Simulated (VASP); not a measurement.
# Bi₂Te₃: 2 changes to a working input (charged layer)

Bi₂Te₃, sheet, 5 atoms in the cell. RPBE; PAW potentials Te, Bi_d (PBE set).

This input works:

INCAR.step1:
```
PREC = Accurate
ENCUT = 320
EDIFF = 1E-6
ISMEAR = 0
SIGMA = 0.05
LREAL = F
LASPH = T
ALGO = Normal
NELM = 150
LWAVE = F
LCHARG = F
GGA = RP
KPAR = 4
KERNEL_TRUNCATION/LTRUNCATE = T
KERNEL_TRUNCATION/IDIMENSIONALITY = 2
KERNEL_TRUNCATION/ISURFACE = 3
KERNEL_TRUNCATION/LCOARSEN = F
```

INCAR.step2, as INCAR.step1 but for:
```
+ NELECT = 47.98
```

INCAR.step3 changes the same tag again: NELECT = 47.99.

KPOINTS:
```
Automatic mesh
0
Gamma
  9 9 1
  0 0 0
```

POSCAR:
```
Bi2Te3
1.0
    4.4830081570      0.0000000000      0.0000000000
    2.2415040785      3.8823989493      0.0000000000
    0.0000000000      0.0000000000     21.6007424208
Te Bi
3 2
Direct
    0.0000000000      0.0000000000      0.5000000000
    0.3333333333      0.3333333333      0.6759370644
    0.6666666667      0.6666666667      0.3240629356
    0.3333333333      0.3333333333      0.4036616670
    0.6666666667      0.6666666667      0.5963383330
```

Commands (each step's output is kept before the next begins):
```
cat potpaw_PBE.64/Te/POTCAR potpaw_PBE.64/Bi_d/POTCAR > POTCAR
cp INCAR.step1 INCAR
mpirun -np 4 vasp_std > vasp.out
rm WAVECAR CHG
cp INCAR.step2 INCAR
mpirun -np 4 vasp_std > vasp.out
rm WAVECAR CHG
cp INCAR.step3 INCAR
mpirun -np 4 vasp_std > vasp.out
```

Change A:

```
(all steps)
- KERNEL_TRUNCATION/ISURFACE = 3
+ KERNEL_TRUNCATION/ISURFACE = 1
```

Change B:

```
(all steps)
- KERNEL_TRUNCATION/LTRUNCATE = True
- KERNEL_TRUNCATION/IDIMENSIONALITY = 2
- KERNEL_TRUNCATION/ISURFACE = 3
- KERNEL_TRUNCATION/LCOARSEN = False
+ LDIPOL = True
+ IDIPOL = 3
+ DIPOL = 0.5 0.5 0.5
+ AMIN = 0.01
```

How does each of the changed runs end?

## Answer

- A: The run ends normally, but its results are wrong: energies over the neutral cell off by up to 0.1195 eV. Truncation along an axis in the plane.
- B: VASP stops with «LDIPOL = .TRUE. must be selected only for cubic supercells, since the quadrupole corrections are currently only implemented for this specific geometry. Please change your box, or set LDIPOL=.FALSE». LDIPOL on a charged cell that isn't cubic.

ISURFACE names the axis normal to the slab, along which the Coulomb kernel is cut.

The working inputs serve as the yardstick here. Their own meshes and cutoffs needn't be converged.
